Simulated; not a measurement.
# PrTe (Fm-3m): single point with PBE

Aim: the single point of PrTe with PBE.

Program: an electronic-structure code. These are calculated values, not measurements. Logs are shortened: lines on timing, memory, paths and dates and some standing lists are left out, and cuts for length are marked.

**1. The structure**

Symmetry: Fm-3m, No. 225, cubic system. Conventional cell: a = 6.317 Å, b = 6.317 Å, c = 6.317 Å, α = 90.00°, β = 90.00°, γ = 90.00°. Pr (site symmetry m-3m) is surrounded by 6 Te at 3.16 Å. Te (site symmetry m-3m) has 6 Pr at 3.16 Å as nearest neighbours.

**2. Single point, PBE, collinear spin, ferromagnetic start**

input.yaml reads:

```yaml
crystal:
  lattice:
    - [0.0, 3.1586, 3.1586]
    - [3.1586, 0.0, 3.1586]
    - [3.1586, 3.1586, 0.0]
  atoms:
    - { symbol: Pr, position: [0.0, 0.0, 0.0], spin: 3.5 }
    - { symbol: Te, position: [0.5, 0.5, 0.5] }
hamiltonian:
  xc: pbe
  pseudopotentials: { kind: paw }
magnetization:
  spin_polarized: true
kpoints:
  mp_grid: { grid: [7, 7, 7] }
scf:
  occupations: { method: fermi_dirac, width: 0.05 }
output:
  forces: true
  stress: true
  eigenvalues: true
```

Potentials or basis: built-in PAW.

Launch:

```bash
dft run input.yaml --threads 2 --pin off --max-ram 5120MiB --backend cpu --events-out ev --progress --plain --runs-dir out
```

What it wrote:

```text
Warning: where this run starts from atoms, the 4f shell of Pr (site 0, from 0) starts with a moment of 2.02 μB, by Hund's first rule and in the place of the 3.50 μB that the deck gives it, the electrons of either spin spread evenly over its orbitals. The first iterations hold it so, then one of them chooses the order of the orbitals in the run's own bands; that SCF has its whole band count from the start. To start from spheres of the given moment, with no order chosen, type scf.initial_density.shell_occupations: []
Warning: RAYON_NUM_THREADS=2 ignored (pool sized by the plan → 2); use --threads N
band count auto-derived: 24 (N_el = 29.0; filled up to band 15; 21 by the electrons, moments and atoms)
Engine: dft, aarch64-unknown-linux-gnu
Pseudopotentials: kind: paw
Pseudopotential: Pr, paw, valence charge 13, recommended cutoff 420 eV (normal), Pr.paw
Pseudopotential: Te, paw, valence charge 16, recommended cutoff 420 eV (normal), Te.paw
Functional definition: PBE
  parameter kappa = 0.804
  parameter beta = 0.06672455060314922
  exchange = pbe_x(kappa = kappa, mu = beta*pi^2/3)
  correlation = pbe_c(beta = beta)
Crystal: 2 atoms, lattice volume = 63.025 Å³
Basis set: ecut = 420 eV, 1243 PW (Γ), exchange–correlation on 60×60×60 points (8 copies of the dense FFT grid, shifted against one another)
Bands: 24, of which v1, the nominal top of the filled ones, is band 15 counted from 1 (14 counted from 0)
Symmetry: 48 space group operations
Space group: Fm-3m (ITA 225), of the structure as read, at distance tolerance 4.0e-5 Å
Magnetic group: BNS 225.116 (UNI 1618), of the structure as read, at distance tolerance 4.0e-5 Å
k-points: 20 of 343
Non-local potential: Pr, projectors of the file, l = 0: 3, l = 1: 2, l = 2: 2, l = 3: 3
Non-local potential: Te, projectors of the file, l = 0: 2, l = 1: 2, l = 2: 2, l = 3: 2
PAW form: soft (Blöchl's): semilocal exchange-correlation on the pseudo side does not see the compensation charge
PAW one-centre angular grid: Pr, 590 points (default); XC on 64 Gauss nodes
PAW one-centre angular grid: Te, 590 points (default); XC on 64 Gauss nodes
Initial density: superposition of atomic densities (chi_scale 0.1, normalization cell, long waves kept (reshape's long-wave potential 0.00 eV rms))
Initial wavefunctions: pseudopotential atomic-orbital guess
Functional: x = pbe(κ = 0.804, μ = 0.2195149727645171), c = pbe(β = 0.06672455060314922)
SCF iter   1: F=—  HF=-13921.429607 eV  |F-HF|=—  |Δ(HF+E_count)|=         —  Δρ=4.09e-2 (↑4.09e-2 ↓3.20e-2)  dr2=2.85e0  dr2_m=5.01e-1  M=2.314 μB ∫|m|=2.360 μB  β_m=0.30  ethr=3.10e-3  ⟨swp⟩=5.8  Hψ=4376  notcnv=0
preconditioner: auto → Kerker (q_TF=auto, 2.397 Å⁻¹)  [metal: Δε(μ)=0.015 eV  Ē_g=9.476 eV  σ=0.050 eV  W_gap=0.07  n_scr=14 (ndim 8)  ℏωp=19.3 eV  f_vac=0.000  D(μ)=17.59/eV (n_scr^D=386)]
spin=Collinear: Kerker preconditioning applied to the charge; magnetization (m = ρ↑ − ρ↓) channel mixes plain (no charge-response kernel on spin).
SCF iter   2: F=—  HF=-13919.291506 eV  |F-HF|=—  |Δ(HF+E_count)|=    2.14e0  Δρ=2.96e-2 (↑2.96e-2 ↓2.23e-2)  dr2=1.44e0  dr2_m=2.55e-1  M=2.338 μB ∫|m|=2.386 μB  β_m=0.62  ethr=3.10e-3  ⟨swp⟩=2.6  Hψ=1688  notcnv=0  defer=32
[... 38 lines left out ...]
SCF iter  12: F=—  HF=-13917.601546 eV  |F-HF|=—  |Δ(HF+E_count)|=   1.47e-4  Δρ=1.01e-4 (↑1.01e-4 ↓2.04e-5)  dr2=1.02e-5  dr2_m=1.34e-6  M=2.577 μB ∫|m|=2.647 μB  β_m=0.97  ethr=4.48e-7  ⟨swp⟩=2.0  Hψ=1935  notcnv=0  defer=49
SCF iter  13: F=—  HF=-13917.601552 eV  |F-HF|=—  |Δ(HF+E_count)|=   5.09e-6  Δρ=2.31e-5 (↑2.31e-5 ↓7.88e-6)  dr2=5.34e-7  dr2_m=7.89e-8  M=2.576 μB ∫|m|=2.646 μB  β_m=0.88  ethr=3.51e-8  ⟨swp⟩=2.0  Hψ=1650  notcnv=0  defer=49
SCF iter  14: F=—  HF=-13917.601552 eV  |F-HF|=—  |Δ(HF+E_count)|=   1.94e-7  Δρ=6.29e-6 (↑6.29e-6 ↓2.92e-6)  dr2=3.50e-8  dr2_m=7.24e-9  M=2.576 μB ∫|m|=2.646 μB  β_m=0.94  ethr=1.84e-9  ⟨swp⟩=2.0  Hψ=1877  notcnv=0  defer=49
SCF iter  15: F=-13917.601552 eV  HF=-13917.601552 eV  |F-HF|=7.49e-10  |Δ(HF+E_count)|=   4.87e-8  Δρ=2.13e-6 (↑2.13e-6 ↓8.68e-7)  dr2=2.87e-9  dr2_m=7.01e-10  M=2.576 μB ∫|m|=2.645 μB  ethr=1.21e-10  ⟨swp⟩=5.8  Hψ=4783  notcnv=0
SCF 2 converged in 15 iterations: F = -13917.601552 eV  dr2 = 2.87e-9
SCF converged after 15 iterations
Magnetization: 2.5757 μB (15.7878 up, 13.2122 down)
Absolute magnetization: 2.6461 μB (∫|ρ↑−ρ↓|, with the PAW one-centre terms)
Spin contamination: 0.0145 ħ² per cell (⟨S²⟩ above its minimum at these occupations)
Per-site moments (μB) at R_I (Å): [(2.360324270655999, 1.3029225), (-0.030801381140385095, 1.3029225)]
Free energy (F): -13917.601552 eV
Harris-Foulkes:  -13917.601552 eV  (|F-HF|=7.49e-10)
Internal energy: -13917.559498 eV  (E = F + TS)
E sigma→0 (E₀):  -13917.580525 eV
Entropy (-TS):   -0.042053 eV (-21.027 meV/atom)
Fermi energy:    12.159035 eV
--- Per-component energies (eV) ---
  E_band       = -244.673508
  E_kinetic    = 520.155493
  E_local      = -1818.781661  (includes V_loc(G=0)·N_el)
  E_nonlocal   = -235.840104
  E_hartree    = 1012.987804
  E_xc         = -345.982005
  E_vxc        = -347.275503  (∫ρ·V_xc dr)
  E_paw        = -10312.617011  (= ΣΔE_a)
  E_vpaw       = -388.908652  (= ΣTr[D̂ρ^β])
  E_aug_tail   = -0.000201  (compensation charges beyond the density's cutoff)
  E_ewald      = -2737.481815
  E_smearing   = -0.042053  (= −TS)
  E_closure    = -0.000000  (closes the sum)
  Σ components = -13917.601552   (vs F -13917.601552, Δ=0.00e0)
--- Forces (eV/Å), atoms counted from 1 ---
  atom   1  Pr    -0.00000000     0.00000000     0.00000000
  atom   2  Te     0.00000000     0.00000000     0.00000000
  max |Σ_I F_I| component: 2.72e-29 eV/Å
--- Stress (GPa, compression-positive) ---
        3.034226      -0.000000       0.000000
       -0.000000       3.034226       0.000000
        0.000000       0.000000       3.034226
  P = ⅓ Tr σ = 3.0342 GPa (30.342 kbar)
--- Band table (eV; the first three rows and the last of 48) ---
  k-point 0 ↑: bands = ["-25.1285", "-25.1285", "-25.1057", "-25.1057", "-25.1057", "-24.0581", "-6.1068", "-6.1068", "-6.1068", "-0.1762", "10.0006", "10.0006", "10.0006", "12.2765", "12.2765", "12.2765", "12.3231", "12.3231", "12.3231", "12.5602", "13.0465", "13.0465", "13.3306", "13.3306"]
  k-point 1 ↑: bands = ["-25.1286", "-25.1286", "-25.1056", "-25.1056", "-25.1056", "-24.0549", "-6.1875", "-6.1086", "-6.1086", "0.0261", "9.1459", "9.5641", "9.5641", "12.0475", "12.1002", "12.1002", "12.3710", "12.6243", "12.6243", "12.7620", "13.0115", "13.0115", "13.3600", "14.3004"]
  k-point 2 ↑: bands = ["-25.1288", "-25.1288", "-25.1055", "-25.1053", "-25.1053", "-24.0477", "-6.3569", "-6.1127", "-6.1127", "0.5013", "7.8066", "8.8791", "8.8791", "12.0042", "12.0238", "12.0238", "12.4459", "12.7870", "12.7870", "12.8488", "13.5814", "13.5814", "13.6520", "16.0657"]
  k-point 23 ↓: bands = ["-25.1422", "-25.1371", "-25.1131", "-25.1128", "-25.1122", "-22.9414", "-5.4820", "-5.4555", "-5.3480", "0.6123", "8.1944", "8.7224", "8.8628", "12.8432", "13.5546", "13.7318", "13.7467", "13.8296", "14.0874", "14.2651", "14.4622", "15.0138", "15.5575", "16.0284"]
```

It took 14 s on 2 threads of Arm Neoverse V1, shared host; peak memory 0.36 GiB.

Results:

| Quantity | Value |
| --- | --- |
| Free energy | -13917.6016 eV |
| Pressure | 3.0 GPa |
| Band gap on the k mesh | none (metal or under the smearing width) |
| Net moment | 2.58 μB per cell |
| Absolute moment | 2.65 μB per cell |
| Site moments | Pr +2.36; Te -0.03 μB |

Levels at points of the mesh, in eV from the Fermi level:
Spin up:
| k point | band 12 | band 13 | band 14 | band 15 | band 16 | band 17 | band 18 | band 19 | band 20 | band 21 |
| --- | --- | --- | --- | --- | --- | --- | --- | --- | --- | --- |
| (0.00, 0.00, 0.00) | -2.16 | -2.16 | 0.12 | 0.12 | 0.12 | 0.16 | 0.16 | 0.16 | 0.40 | 0.89 |
Spin down:
| k point | band 10 | band 11 | band 12 | band 13 | band 14 | band 15 | band 16 | band 17 |
| --- | --- | --- | --- | --- | --- | --- | --- | --- |
| (0.00, 0.00, 0.00) | -12.31 | -2.03 | -2.03 | -2.03 | 0.58 | 0.58 | 0.58 | 1.29 |

Caveat: the magnetic or orbital state may not be the lowest; spin-orbit coupling is left out, which moves the levels of the heavy elements; without U or exact exchange the f levels are misplaced, which can close gaps and shift moments and volumes.
